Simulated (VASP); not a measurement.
# Sb8Pt7 (a cell with a defect) in VASP: notebook

One crystal, Sb8Pt7 (a cell with a defect), is run at these levels: PBE; tasks: single point.

Program: VASP 6.6.1. These are calculated values, not measurements. Logs are shortened: lines on timing, memory, paths and dates and some standing lists are left out, and cuts for length are marked.

## (1) The crystal as given

The cell holds a defect, 15 atoms: a = 8.225 Å, b = 8.225 Å, c = 5.449 Å, α = 90.00°, β = 90.00°, γ = 60.00°.

## (2) Single point, PBE

Contents of INCAR:

```
SYSTEM = Sb8Pt7
ALGO = Fast
EDIFF = 1E-7
ENCUT = 520
GGA = PE
ISIF = 2
ISMEAR = -1
LASPH = .TRUE.
LCHARG = .FALSE.
LREAL = Auto
LWAVE = .FALSE.
NBANDS = 68
NELM = 80
PREC = Accurate
SIGMA = 0.1
```

Contents of KPOINTS:

```
k-points
0
G
  2 2 3
  0 0 0
```

Contents of POSCAR:

```
Sb8Pt7
1.0
    4.1126580000      7.1233220000      0.0000000000
   -4.1126580000      7.1233220000      0.0000000000
    0.0000000000      0.0000000000      5.4490230000
Pt Sb
7 8
Direct
    0.0012584875     -0.0015625591      0.1591105415
   -0.0083461931      0.5032380427     -0.0042139664
   -0.0071963037      0.5026720101      0.5058046186
    0.5060799151     -0.0111911539     -0.0042040564
    0.5055071253     -0.0100482649      0.5058134275
    0.5060813421      0.5032398707     -0.0042113972
    0.5054998322      0.5026778130      0.5058084725
    0.1761802428      0.1733419324      0.2542997157
    0.3346069531      0.3317577009      0.7532111720
    0.1761813584      0.6486123264      0.2542932926
    0.2968433849      0.8506467889      0.7511517202
    0.6514366290      0.1733484923      0.2543050378
    0.8534795270      0.2940145776      0.7511761283
    0.6679417371      0.6650924849      0.2475287772
    0.8534829692      0.8506490355      0.7511603456
```

Potentials or basis: VASP PAW PBE potentials, release 64 (Pt, Sb).

Run with:

```bash
> cat potpaw_PBE.64/Pt/POTCAR potpaw_PBE.64/Sb/POTCAR > POTCAR
> mpirun -np 1 vasp_std > vasp.out
```

OUTCAR:

```text
SYSTEM = Sb8Pt7
   EDIFF = 1E-7
   ENCUT = 520
   GGA = PE
   ISIF = 2
   ISMEAR = -1
   LASPH = .TRUE.
   LREAL = Auto
   NELM = 80
   PREC = Accurate

 ion  position               nearest neighbor table
   1  0.001  0.998  0.159-  12 2.55  10 2.55   8 2.55  15 3.06  13 3.06  11 3.06
   2  0.992  0.503  0.996-   3 2.67  14 2.68   8 2.74  10 2.74   9 2.78   3 2.78  13 2.83  15 2.83

   3  0.993  0.503  0.506-   2 2.67  14 2.71  10 2.72   8 2.72   2 2.78   9 2.78  15 2.83  13 2.83

   4  0.506  0.989  0.996-   5 2.67  14 2.68  12 2.74   8 2.74   9 2.78   5 2.78  11 2.83  15 2.83

   5  0.506  0.990  0.506-   4 2.67  14 2.71  12 2.72   8 2.72   4 2.78   9 2.78  11 2.83  15 2.83

   6  0.506  0.503  0.996-   7 2.67  14 2.68  12 2.74  10 2.74   9 2.78   7 2.78  13 2.83  11 2.83

   7  0.505  0.503  0.506-   6 2.67  14 2.71  10 2.72  12 2.72   6 2.78   9 2.78  11 2.83  13 2.83

   8  0.176  0.173  0.254-   1 2.55   3 2.72   5 2.72   4 2.74   2 2.74   9 3.53   9 3.54  11 3.57
                            13 3.57  13 3.59  11 3.59
   9  0.335  0.332  0.753-   4 2.78   2 2.78   6 2.78   5 2.78   3 2.78   7 2.78  12 3.53   8 3.53
                            10 3.53  12 3.54   8 3.54  10 3.54
  10  0.176  0.649  0.254-   1 2.55   3 2.72   7 2.72   6 2.74   2 2.74   9 3.53   9 3.54  11 3.57
                            15 3.57  15 3.59  11 3.59
  11  0.297  0.851  0.751-   4 2.83   6 2.83   5 2.83   7 2.83   1 3.06   8 3.57  10 3.57  10 3.59
                             8 3.59  15 3.65  13 3.65  14 3.78
  12  0.651  0.173  0.254-   1 2.55   5 2.72   7 2.72   6 2.74   4 2.74   9 3.53   9 3.54  15 3.57
                            13 3.57  13 3.59  15 3.59
  13  0.853  0.294  0.751-   2 2.83   6 2.83   7 2.83   3 2.83   1 3.06   8 3.57  12 3.57   8 3.59
                            12 3.59  15 3.65  11 3.65  14 3.78
  14  0.668  0.665  0.248-   6 2.68   4 2.68   2 2.68   7 2.71   3 2.71   5 2.71  13 3.78  15 3.78
                            11 3.78
  15  0.853  0.851  0.751-   4 2.83   2 2.83   5 2.83   3 2.83   1 3.06  12 3.57  10 3.57  10 3.59
                            12 3.59  11 3.65  13 3.65  14 3.78

  LATTYP: Found a hexagonal cell.
 ALAT       =     8.2253068113
 C/A-ratio  =     0.6624704859

  Lattice vectors:

 A1 = (   4.1126580000,  -7.1233220000,   0.0000000000)
 A2 = (   4.1126580000,   7.1233220000,   0.0000000000)
 A3 = (   0.0000000000,   0.0000000000,   5.4490230000)

Analysis of symmetry for initial positions (statically):
=====================================================================
 Subroutine PRICEL returns:
 Original cell was already a primitive cell.

 Routine SETGRP: Setting up the symmetry group for a
 hexagonal supercell.

 Subroutine GETGRP returns: Found  1 space group operations
 (whereof  1 operations were pure point group operations)
 out of a pool of 24 trial point group operations.

The static configuration has the point symmetry C_1 .

Analysis of symmetry for dynamics (positions and initial velocities):
=====================================================================
 Subroutine PRICEL returns:
 Original cell was already a primitive cell.

 Routine SETGRP: Setting up the symmetry group for a
 hexagonal supercell.

 Subroutine GETGRP returns: Found  1 space group operations
 (whereof  1 operations were pure point group operations)
 out of a pool of 24 trial point group operations.

The dynamic configuration has the point symmetry C_1 .

 Subroutine INISYM returns: Found  1 space group operations
 (whereof  1 operations are pure point group operations),
 and found     1 'primitive' translations

----------------------------------------------------------------------------------------

                                     Primitive cell

  volume of cell :     319.2668

  direct lattice vectors                    reciprocal lattice vectors
     4.112658000  7.123322000  0.000000000     0.121575876  0.070191969  0.000000000
    -4.112658000  7.123322000  0.000000000    -0.121575876  0.070191969  0.000000000
     0.000000000  0.000000000  5.449023000     0.000000000  0.000000000  0.183519137

  length of vectors
     8.225306811  8.225306811  5.449023000     0.140383782  0.140383782  0.183519137

  position of ions in fractional coordinates (direct lattice)
     0.001258488  0.998437441  0.159110541
     0.991653807  0.503238043  0.995786034
     0.992803696  0.502672010  0.505804619
     0.506079915  0.988808846  0.995795944
     0.505507125  0.989951735  0.505813428
     0.506081342  0.503239871  0.995788603
     0.505499832  0.502677813  0.505808472
     0.176180243  0.173341932  0.254299716
     0.334606953  0.331757701  0.753211172
     0.176181358  0.648612326  0.254293293
     0.296843385  0.850646789  0.751151720
     0.651436629  0.173348492  0.254305038
     0.853479527  0.294014578  0.751176128
     0.667941737  0.665092485  0.247528777
     0.853482969  0.850649035  0.751160346

  ion indices of the primitive-cell ions
   primitive index   ion index
                 1           1
                 2           2
                 3           3
                 4           4
                 5           5
                 6           6
                 7           7
                 8           8
                 9           9
                10          10
                11          11
                12          12
                13          13
                14          14
                15          15

----------------------------------------------------------------------------------------

 KPOINTS: k-points

Automatic generation of k-mesh.
 Grid dimensions read from file:
 generate k-points for:    2    2    3

 Generating k-lattice:

  Cartesian coordinates                     Fractional coordinates (reciprocal lattice)
     0.060787938  0.035095985  0.000000000     0.500000000 -0.000000000  0.000000000
    -0.060787938  0.035095985  0.000000000    -0.000000000  0.500000000  0.000000000
     0.000000000  0.000000000  0.061173046     0.000000000  0.000000000  0.333333333

  Length of vectors
     0.070191891  0.070191891  0.061173046

  Shift w.r.t. Gamma in fractional coordinates (k-lattice)
     0.000000000  0.000000000  0.000000000

 Subroutine IBZKPT returns following result:
 ===========================================

 Found      8 irreducible k-points:

 Following reciprocal coordinates:
            Coordinates               Weight
  0.000000  0.000000  0.000000      1.000000
  0.500000  0.000000  0.000000      1.000000
  0.500000  0.500000  0.000000      1.000000
  0.000000  0.500000  0.000000      1.000000
  0.000000  0.000000  0.333333      2.000000
  0.500000  0.000000  0.333333      2.000000
  0.500000  0.500000  0.333333      2.000000
  0.000000  0.500000  0.333333      2.000000
   k-points           NKPTS =      8   k-points in BZ     NKDIM =      8   number of bands    NBANDS=     68
   number of dos      NEDOS =    301   number of ions     NIONS =     15
   total plane-waves  NPLWV = 172032
   dimension x,y,z NGX =    64 NGY =   64 NGZ =   42
   dimension x,y,z NGXF=   128 NGYF=  128 NGZF=   84
   ions per type =               7   8
   NGX,Y,Z   is equivalent  to a cutoff of  12.94, 12.94, 12.81 a.u.
   NGXF,Y,Z  is equivalent  to a cutoff of  25.87, 25.87, 25.63 a.u.
 SYSTEM =  Sb8Pt7
   PREC   = accura    normal or accurate (medium, high low for compatibility)
   ISTART =      0    job   : 0-new  1-cont  2-samecut
   ICHARG =      2    charge: 1-file 2-atom 10-const
   ISPIN  =      1    spin polarized calculation?
   LNONCOLLINEAR =      F non collinear calculations
   LSORBIT =      F    spin-orbit coupling
   LASPH  =      T    aspherical Exc in radial PAW
   ENCUT  =  520.0 eV  38.22 Ry    6.18 a.u.  15.29 15.29 10.13*2*pi/ulx,y,z
   NELM   =     80;   NELMIN=  2; NELMDL= -5     # of ELM steps
   EDIFF  = 0.1E-06   stopping-criterion for ELM
   LREAL  =      T    real-space projection
   EDIFFG = 0.1E-05   stopping-criterion for IOM
   NSW    =      0    number of steps for IOM
   IBRION =     -1    ionic relax: 0-MD 1-quasi-New 2-CG
   NFREE  =      0    steps in history (QN), initial steepest desc. (CG)
   ISIF   =      2    stress and relaxation
   ISYM   =      2    0-nonsym 1-usesym 2-fastsym
   POTIM  = 0.5000    time-step for ionic-motion
   TEBEG  =    0.0;   TEEND  =   0.0 temperature during run
   PSTRESS=    0.0 pullay stress
   NELECT =     110.0000    total number of electrons
   NUPDOWN=      -1.0000    fix difference up-down
   EMIN   =  10.00;   EMAX   =-10.00  energy-range for DOS
   EFERMI =   0.00;   METHOD = LEGACY
   ISMEAR =    -1;   SIGMA  =   0.10  broadening in eV -4-tet -1-fermi 0-gaus
   EFERMI_NEDOS =   21; number of points for ismear=-14 and -15
   IALGO  =     68    algorithm
   IMIX   =      4    mixing-type and parameters
     AMIX     =   0.40;   BMIX     =  1.00
     AMIX_MAG =   1.60;   BMIX_MAG =  1.00
  volume/ion in A,a.u.               =      21.28       143.63
  Fermi-wavevector in a.u.,A,eV,Ry     =   1.147681  2.168802 17.921203  1.317171
  Thomas-Fermi vector in A             =   2.284360
   LORBIT       =      0    0 simple, 1 ext, 2 COOP (PROOUT), +10 PAW based schemes
   GGA     = PE    functional components
   LHFCALC =     F    Hartree Fock is set to
   AEXX    =    0.0000 exact exchange contribution
   IVDW    =     0    specifies the selected vdW correction
   LEPSILON=     F    determine dielectric tensor
   LRPA    =     F    only Hartree local field effects (RPA)
 non-spin polarized calculation
 RMM-DIIS sequential band-by-band and
  energy-cutoff  :      520.00
  volume of cell :      319.27
 maximum number of plane-waves:      8613
 NGX is ok and might be reduce to    64
   NGX = 31   NGY = 31   NGZ = 21

 number of electron     110.0000005 magnetization

 Free energy of the ion-electron system (eV)
  ---------------------------------------------------
  ext. energy  EPLUGINS =         0.00000000
  ---------------------------------------------------
  free energy    TOTEN  =       -80.44880637 eV

  energy without entropy =      -80.25302178  energy(sigma->0) =      -80.35091407

 E-fermi :   9.5596     XC(G=0): -11.2046

 val. band max:        9.4614470231   @ k =   0.0000   0.0000   0.0000
 cond. band min:       9.5815789002   @ k =   0.5000   0.0000   0.3333
 fundamental gap:      0.1201318771
 Fermi energy:         9.5595833062

 k-point     1 :       0.0000    0.0000    0.0000
  band No.  band energies     occupation
      1      -3.1768      2.00000
      2      -0.9250      2.00000
      3      -0.9091      2.00000
      4      -0.9091      2.00000
      5      -0.7319      2.00000
      6      -0.3342      2.00000
[... 59 lines left out ...]
     66      12.7130      0.00000
     67      12.7131      0.00000

 k-point     2 :       0.5000    0.0000    0.0000
  band No.  band energies     occupation
      1      -2.6143      2.00000
      2      -2.2427      2.00000
      3      -1.1983      2.00000
      4      -1.1267      2.00000
      5      -0.3617      2.00000
      6       0.1204      2.00000
[... 409 lines left out ...]
     66      12.7801      0.00000
     67      13.1975      0.00000

 k-point     8 :       0.0000    0.5000    0.3333
  band No.  band energies     occupation
      1      -2.0965      2.00000
      2      -1.7827      2.00000
      3      -0.9600      2.00000
      4      -0.8897      2.00000
      5      -0.7539      2.00000
      6      -0.4742      2.00000
[... 59 lines left out ...]
     66      12.7800      0.00000
     67      13.1974      0.00000
 [bands above 67 left out]

------------------------ aborting loop because EDIFF is reached ----------------------------------------

  FORCE on cell =-STRESS in cart. coord.  units (eV):
  Direction    XX          YY          ZZ          XY          YZ          ZX
  --------------------------------------------------------------------------------------
  -------------------------------------------------------------------------------------
  Total       11.6116957     11.6030364     13.5718802      0.0041886     -0.0023501     -0.0019629
  in kB       58.2709928     58.2275378     68.1077902      0.0210198     -0.0117935     -0.0098502
  external PRESSURE =      61.5354403 kB  Pullay stress =       0.0000000 kB

 VOLUME and BASIS-vectors are now :
 -----------------------------------------------------------------------------
  energy-cutoff  :      520.00
  volume of cell :      319.27
      direct lattice vectors                 reciprocal lattice vectors
     4.112658000  7.123322000  0.000000000     0.121575876  0.070191969  0.000000000
    -4.112658000  7.123322000  0.000000000    -0.121575876  0.070191969  0.000000000
     0.000000000  0.000000000  5.449023000     0.000000000  0.000000000  0.183519137

 POSITION                                       TOTAL-FORCE (eV/Angst)
 -----------------------------------------------------------------------------------
     -4.10106      7.12116      0.86700        -0.001185     -0.000607     -1.433550
      2.00869     10.64860      5.42606         0.016316      0.006894      0.106907
      2.01574     10.65275      2.75614         0.043908      0.025246      0.075329
     -1.98530     10.64857      5.42611        -0.012008      0.006102      0.107307
     -1.99236     10.65264      2.75619        -0.039359      0.024525      0.073975
      0.01169      7.18972      5.42607         0.003442     -0.016954      0.106473
      0.01161      7.18157      2.75616         0.000242     -0.050045      0.074391
      0.01167      2.48976      1.38568        -0.000693     -0.113466      0.139800
      0.01172      4.74673      4.10427        -0.001864      0.001349      0.136177
     -1.94295      5.87527      1.38565        -0.099575      0.056831      0.141649
     -2.27760      8.17394      4.09304         0.050188      0.034420      0.097507
      1.96621      5.87521      1.38571         0.098866      0.056831      0.142986
      2.30089      8.17397      4.09318        -0.048825      0.027336      0.099026
      0.01172      9.49563      1.34879        -0.004586      0.002362      0.034026
      0.01166     12.13908      4.09309        -0.004866     -0.060823      0.097995
 -----------------------------------------------------------------------------------
    total drift:                               -0.004177      0.001079     -0.007787

  FREE ENERGIE OF THE ION-ELECTRON SYSTEM (eV)
  ---------------------------------------------------
  free  energy   TOTEN  =       -80.4488063680 eV

  energy  without entropy=      -80.2530217774  energy(sigma->0) =      -80.35091407
```

Run time: 4.8 min. Hardware: 1 thread of Intel Xeon 6975P-C (Granite Rapids), shared host; peak memory 0.44 GiB.

Results:

| Property | Result |
| --- | --- |
| Free energy | -80.4488 eV |
| Pressure | 6.2 GPa |
| Largest force | 1.434 eV/Å |
| Band gap on the k mesh | none (metal or under the smearing width) |

Forces in eV/Å, atoms in the order of the input:
```
Pt  -0.001 -0.001 -1.434
Pt   0.016  0.007  0.107
Pt   0.044  0.025  0.075
Pt  -0.012  0.006  0.107
Pt  -0.039  0.025  0.074
Pt   0.003 -0.017  0.106
Pt   0.000 -0.050  0.074
Sb  -0.001 -0.113  0.140
Sb  -0.002  0.001  0.136
Sb  -0.100  0.057  0.142
Sb   0.050  0.034  0.098
Sb   0.099  0.057  0.143
Sb  -0.049  0.027  0.099
Sb  -0.005  0.002  0.034
Sb  -0.005 -0.061  0.098
```

Levels at points of the mesh, in eV from the Fermi level:
```tsv
k point	band 53	band 54	band 55	band 56	band 57	band 58
(0.00, 0.00, 0.00)	-1.08	-1.08	-0.57	-0.10	0.67	0.67
(0.50, 0.00, 0.00)	-0.56	-0.48	-0.24	0.37	0.43	0.62
(0.50, 0.50, 0.00)	-0.56	-0.48	-0.24	0.37	0.43	0.62
(0.00, 0.50, 0.00)	-0.56	-0.48	-0.24	0.37	0.43	0.62
```

Caveat: the k mesh is coarse (spacing up to 0.44 Å⁻¹), so the values aren't converged. Spin-orbit coupling is left out, which matters for the levels of Pt, Sb.

(Continued in part 2 of 3.)
